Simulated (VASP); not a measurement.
MgTe, 2 atoms in the cell. The structure is tetragonal, space group I4mm (No. 107). The conventional cell has a = 4.204 Å, b = 4.204 Å, c = 5.945 Å, α = 90.00°, β = 90.00°, γ = 90.00°. Mg (site symmetry 4mm) is surrounded by 6 Te at 2.78 to 3.16 Å. Te (site symmetry 4mm) is surrounded by 6 Mg at 2.78 to 3.16 Å. The cell comes from a database or a generator and needn't be the stable form of this composition. The cell isn't the ideal one: all Mg atoms moved +0.188 Å, as atom 1 along Cartesian [0 0 1].

- Program: VASP 6.6.1
- Task: single point
- Functional: PBE
- Potentials or basis: VASP PAW PBE potentials, release 64 (Mg, Te)
- Cutoff: 520 eV
- k mesh: 10 × 10 × 10
- Occupations: gaussian, width 0.05 eV
- Spin: no spin polarisation
- Dipole correction: no
- Further INCAR settings: ALGO = Fast; EDIFF = 1e-06; NBANDS = 11

Potentials or basis: VASP PAW PBE potentials, release 64 (Mg, Te).

Command:

```bash
$ cat potpaw_PBE.64/Mg/POTCAR potpaw_PBE.64/Te/POTCAR > POTCAR
$ mpirun -np 1 vasp_std > vasp.out
```

Hardware: 1 thread of Intel(R) Xeon(R) 6975P-C (Granite Rapids), with other jobs on the host.

Problem. Estimate the wall time of this run.

Solution. It took 30 s on 1 thread of Intel(R) Xeon(R) 6975P-C (Granite Rapids), on a shared host, peak memory 0.21 GiB. Counts: scf iterations 12, k points 102.
